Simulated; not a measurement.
Runs of the program on SnO2. Symmetry: R-3m, No. 166, trigonal system. Conventional cell: a = 3.234 Å, b = 3.234 Å, c = 14.402 Å, α = 90.00°, β = 90.00°, γ = 120.00°. Sn (site symmetry -3m) is surrounded by 6 O at 2.13 Å. O (site symmetry 3m) has 3 Sn at 2.13 Å as nearest neighbours. Measurements of this composition are mostly on another form, of space group No. 136.

```csv
level,cutoff (eV),gap on the mesh (eV),pressure (GPa),relaxed volume (Å³/atom)
RPBE,420,2.30,0.0,17.43
revPBE,420,(c),0.0,18.42
PBE,420,1.99,0.0,14.72
BLYP,420,1.99,0.0,(b)
LDA,420,1.56,0.0,12.12
PBEsol,420,1.81,0.0,(a)
r2SCAN,500,2.44,0.0,12.94
```

Alike in all rows: task relaxation of cell and atoms; potentials or basis built-in PAW; no spin polarisation; cell relaxed; k mesh 10 × 10 × 10; smearing fermi-dirac 0.05 eV.

**Question.** Estimate the missing entries.

**Answer.** (a) 13.17; (b) 17.01; (c) 2.42.

Caveats: the plane-wave basis is chosen anew once the cell has moved, so the energies of steps on either side of that aren't comparable; spin-orbit coupling is left out, which moves the levels of the heavy elements; the PAW data sets come from PBE, with cores solved anew for the run's functional, which leaves a small shift of forces and pressure (some runs); the volume moved by over 15 % (some runs).

A k mesh can miss the band edges, and the runs leave out spin-orbit coupling on Sn.

Wall times with 3 atoms in the input: PBE cell relaxation, 21 s; LDA cell relaxation, 29 s; PBEsol cell relaxation, 31 s; r2SCAN cell relaxation, 36 s; RPBE cell relaxation, 66 s; BLYP cell relaxation, 72 s; revPBE cell relaxation, 90 s. They ran on 2 threads of Arm Neoverse V2. This isn't a like-for-like benchmark. The hosts were shared, and the program was a development build.
